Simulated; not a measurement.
## YSi₂Ir₂ at several levels of theory

One geometry, relaxed with PBE, and single points on it; plane waves with PAW potentials, scalar-relativistic unless the row names spin-orbit coupling. No spin polarisation. Meshes are on the primitive cell of 10 atoms. Gaps are the least over mesh and band path; pressure is positive in compression. Smearing is Gaussian, 0.10 eV.

```
Y Si Ir
1.0
     4.13292    0.00000    0.00000
     0.00000    4.13292    0.00000
     0.00000    0.00000    9.84654
Y Si Ir
2 4 4
Direct
  0.50000 0.00000 0.25458
  0.00000 0.50000 0.74542
  0.00000 0.00000 0.50000
  0.50000 0.50000 0.50000
  0.50000 0.00000 0.86904
  0.00000 0.50000 0.13096
  0.00000 0.00000 0.00000
  0.50000 0.50000 0.00000
  0.50000 0.00000 0.62812
  0.00000 0.50000 0.37188
```

| level | cutoff (eV) | k mesh | gap (eV) | pressure (GPa) | rough cost with bands (core-min) |
| --- | --- | --- | --- | --- | --- |
| PBE | 420 | 10×10×4 | 0 | 0.0 | 6 |

Question: What do r2SCAN, PBE with spin-orbit coupling, LDA give on the same cell?

Answer:
| level | cutoff (eV) | k mesh | gap (eV) | pressure (GPa) | rough cost with bands (core-min) |
| --- | --- | --- | --- | --- | --- |
| r2SCAN | 500 | 10×10×4 | 0 | -2.8 | 8 |
| PBE with spin-orbit coupling | 420 | 10×10×4 | 0 | -0.2 | 21 |
| LDA | 420 | 10×10×4 | 0 | -8.7 | 6 |

Spin-orbit coupling is left out except in a row that names it, which matters for the bands of heavy elements.

Hardware for the timed runs behind this: 2 threads of Arm Neoverse V1. The hosts were shared, and the program was a development build.
